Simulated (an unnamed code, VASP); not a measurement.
Given: the input of a run of the unnamed code on Tc.

File input.yaml:

```yaml
crystal:
  lattice:
    - [2.7581462242, 0.0, 0.0]
    - [-1.3790731121, 2.3886246975, 0.0]
    - [0.0, 0.0, 4.4271266766]
  atoms:
    - { symbol: Tc, position: [0.6666666667, 0.3333333333, 0.75] }
    - { symbol: Tc, position: [0.3333333333, 0.6666666667, 0.25] }
hamiltonian:
  xc: pbe
  pseudopotentials: { kind: paw }
kpoints:
  mp_grid: { grid: [11, 11, 6] }
scf:
  occupations: { method: fermi_dirac, width: 0.05 }
output:
  forces: true
  stress: true
  eigenvalues: true
```

Potentials or basis: unnamed-code PAW earlier set.

Launch:

```sh
$ dft run input.yaml --threads 1 --pin off --max-ram 3584MiB --backend cpu --events-out ev --progress --plain --runs-dir out
```

Question: Translate it to VASP 6.6.1. Potentials there: VASP PAW PBE potentials, release 64 (Tc_pv).

Answer: As run (the cutoff follows the program's own potentials):

File INCAR:

```
PREC     = Accurate       # precision mode
ENCUT    = 520            # plane-wave cutoff, eV
EDIFF    = 1E-7           # SCF threshold, eV
ISMEAR   = -1             # smearing method
SIGMA    = 0.05           # smearing width, eV
LREAL    = F              # projectors in reciprocal space
LASPH    = T              # aspherical terms in the spheres
NELM     = 80             # most SCF steps
ALGO     = Normal         # electronic algorithm
ISIF     = 2              # what is computed and relaxed
LWAVE    = F              # write WAVECAR
LCHARG   = F              # write CHGCAR
GGA      = PE             # functional
NBANDS   = 20             # bands
```

KPOINTS

```
regular mesh
0
Gamma
  11 11 6
```

The input POSCAR:

```
Tc
1.0
    2.7581462242      0.0000000000      0.0000000000
   -1.3790731121      2.3886246975      0.0000000000
    0.0000000000      0.0000000000      4.4271266766
Tc
2
Direct
    0.6666666667      0.3333333333      0.7500000000
    0.3333333333      0.6666666667      0.2500000000
```

Potentials or basis: VASP PAW PBE potentials, release 64 (Tc_pv).

The run is started by

```sh
$ cat potpaw_PBE.64/Tc_pv/POTCAR > POTCAR
$ mpirun -np 1 vasp_std > vasp.out
```

Both were run:

|  | VASP | unnamed code | unnamed code less VASP |
| --- | --- | --- | --- |
| gap on the k mesh at the Fermi level (eV) | none | none | - |
| pressure (GPa) | -3.6 | -3.0 | +0.65 |
| largest component of the traceless stress (GPa) | 0.08 | 0.08 | -0.007 |

A gap of «none» marks a metal or a gap that the smearing closes. The two sets of potentials don't hold the same shells in valence.

Run times:

- unnamed code: 1.9 s of wall time on 1 thread of an Intel Xeon at 2.3 GHz, started by `dft run input.yaml --threads 1 --pin off --max-ram 3584MiB --backend cpu --events-out ev --progress --plain --runs-dir out`.

Each time is that of a single run on a shared host, so it is rough. A run may also have computed things that aren't shown. The unnamed code was a development build. These times show the scale of the cost.
